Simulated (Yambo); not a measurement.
Input of a Yambo 5.3.0 run:

File g0w00.in:

```
gw0
dyson
el_el_corr
rim_cut
HF_and_locXC
ppa
em1d
RandQpts= 1000000
RandGvec= 50 RL
EXXRLvcs= 84 Ry
VXCRLvcs= 84 Ry
Chimod= "HARTREE"
% BndsRnXp
 1 | 71 |
%
NGsBlkXp= 12 Ry
% LongDrXp
 1 | 1 | 1 |
%
PPAPntXp= 27.21138 eV
% GbndRnge
 1 | 71 |
%
GTermKind= "BG"
DysSolver= "n"
ExtendOut
% QPkrange
 1 | 1 | 9 | 13 |
 10 | 10 | 9 | 13 |
 13 | 13 | 9 | 13 |
%
```

The input scf.in:

```
&CONTROL
  calculation = 'scf'
  prefix = 'pwscf'
  outdir = './tmp'
  pseudo_dir = './pseudo'
/
&SYSTEM
  ibrav = 0
  nat = 2
  ntyp = 2
  ecutwfc = 84
  nbnd = 17
  occupations = 'smearing'
  smearing = 'fd'
  degauss = 0.00367493
  force_symmorphic = .true.
/
&ELECTRONS
  conv_thr = 4d-10
  electron_maxstep = 120
  mixing_beta = 0.5
/
ATOMIC_SPECIES
Bi   208.9804 Bi.upf
O     15.9990 O.upf
CELL_PARAMETERS angstrom
   2.0518670423    1.1846459892    3.2034641720
  -2.0518670423    1.1846459892    3.2034641720
   0.0000000000   -2.3692919785    3.2034641720
ATOMIC_POSITIONS crystal
Bi     0.0072720000    0.0072720000    0.0072720000
O      0.2677280000    0.2677280000    0.2677280000
K_POINTS automatic
8 8 8 0 0 0
```

File nscf.in:

```
&CONTROL
  calculation = 'nscf'
  prefix = 'pwscf'
  outdir = './tmp'
  pseudo_dir = './pseudo'
/
&SYSTEM
  ibrav = 0
  nat = 2
  ntyp = 2
  ecutwfc = 84
  nbnd = 71
  occupations = 'smearing'
  smearing = 'fd'
  degauss = 0.00367493
  force_symmorphic = .true.
/
&ELECTRONS
  conv_thr = 1d-08
  diago_full_acc = .true.
  diago_thr_init = 1d-06
/
ATOMIC_SPECIES
Bi   208.9804 Bi.upf
O     15.9990 O.upf
CELL_PARAMETERS angstrom
   2.0518670423    1.1846459892    3.2034641720
  -2.0518670423    1.1846459892    3.2034641720
   0.0000000000   -2.3692919785    3.2034641720
ATOMIC_POSITIONS crystal
Bi     0.0072720000    0.0072720000    0.0072720000
O      0.2677280000    0.2677280000    0.2677280000
K_POINTS automatic
4 4 4 0 0 0
```

Potentials or basis: PseudoDojo 0.4.1 SR PBEsol standard.

Launch:

```sh
$ OMP_NUM_THREADS=1 pw.x -in scf.in > scf.out
$ OMP_NUM_THREADS=1 pw.x -in nscf.in > nscf.out
$ cd tmp/pwscf.save; p2y; mv SAVE ../..; cd ../..
$ OMP_NUM_THREADS=1 yambo
$ OMP_NUM_THREADS=1 yambo -F g0w00.in -J g0w00 -C g0w00_out
```

(1) Estimate the band gap on the k mesh, mean-field level.

## Answers

(1) none (metal or under the smearing width).

Caveat: the k mesh is coarse (spacing up to 0.47 Å⁻¹), so the values aren't converged; the potentials hold a filled d shell without the s and p states of that shell, which can shift GW gaps by tenths of an eV, either way; the plasmon-pole model is rough for a metal; the screening block or the number of bands is too small for a converged GW gap; the ground state has no gap, which makes the many-body step unreliable; this version prints the column dSc/dw multiplied by 27.2; the terminator is approximate in this version, by hundredths of an eV; spin-orbit coupling is left out, which moves the levels of the heavy elements; an odd number of electrons without spin polarisation forces a metal; a magnetic or distorted state may lie lower.

Time and hardware: the Yambo run behind this (2 atoms in its input) took 7.1 min of wall time on one thread of Arm Neoverse V2. The host was shared, so the time is rough. The ground-state run before it isn't counted.
